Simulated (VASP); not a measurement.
Crystal: GeI2.

```
I Ge
1.0
     4.13000    0.00000    0.00000
    -2.06500    3.57668    0.00000
     0.00000    0.00000    6.79000
I Ge
2 1
Cartesian
  2.0650 1.1922 5.0925
  0.0000 2.3845 1.6975
  0.0000 0.0000 0.0000
```

```yaml
Program: VASP 6.6.1
Task: relaxation of cell and atoms
Functional: PBEsol
Dispersion: D3(BJ)
Potentials_or_basis: VASP PAW PBE potentials, release 64 (I, Ge_d)
Cutoff: 600 eV
k_mesh: 8 × 8 × 4
Occupations: fermi-dirac, width 0.05 eV
Spin: no spin polarisation
```

At the start: pressure 0.4 GPa; volume 33.43 Å³/atom.

Q: Where does the relaxation end?

A: Over 16 steps the energy falls by 9.4 meV/atom and the volume is 32.22 Å³/atom (-3.6 %); space group P-3m1 (No. 164, to 0.05 Å).

Step by step:
```csv
step,energy change (eV),largest force (eV/Å),pressure (GPa),volume (Å³)
1,0.0000,0.3044,0.42,100.30
2,-0.0073,0.1573,-0.30,101.57
3,-0.0076,0.1279,-0.41,101.84
4,-0.0127,0.1143,-0.34,100.99
5,-0.0232,0.0657,-0.06,98.48
6,-0.0163,0.0773,0.75,93.57
7,-0.0255,0.0362,0.15,96.98
8,-0.0256,0.0264,0.20,96.62
9,-0.0272,0.0603,-0.17,96.91
10,-0.0272,0.0452,-0.11,96.86
11,-0.0279,0.0085,0.10,96.34
12,-0.0280,0.0137,0.08,96.41
13,-0.0280,0.0202,-0.06,96.78
14,-0.0280,0.0179,-0.01,96.65
15,-0.0280,0.0184,-0.02,96.66
16,-0.0281,0.0058,0.01,96.66
```

Final structure:
```cif
data_structure
_symmetry_space_group_name_H-M 'P 1'
_symmetry_Int_Tables_number 1
_cell_length_a 4.1257
_cell_length_b 4.1257
_cell_length_c 6.5575
_cell_angle_alpha 90.000
_cell_angle_beta 90.000
_cell_angle_gamma 120.000
_cell_volume 96.66
loop_
_atom_site_label
_atom_site_type_symbol
_atom_site_fract_x
_atom_site_fract_y
_atom_site_fract_z
_atom_site_occupancy
I1 I 0.66667 0.33333 0.73464 1
I2 I 0.33333 0.66667 0.26536 1
Ge1 Ge 0.00000 0.00000 0.00000 1
```

Caveat: the PAW data sets were made with another functional, which shifts forces and pressure a little.

The PBEsol+D3(BJ) cell relaxation behind this (3 atoms in its input) took 5.3 min of wall time on one MPI rank of AMD EPYC 9R45 (Zen 5). The command was `mpirun -np 1 vasp_std > vasp.out`. The host was shared with other jobs.
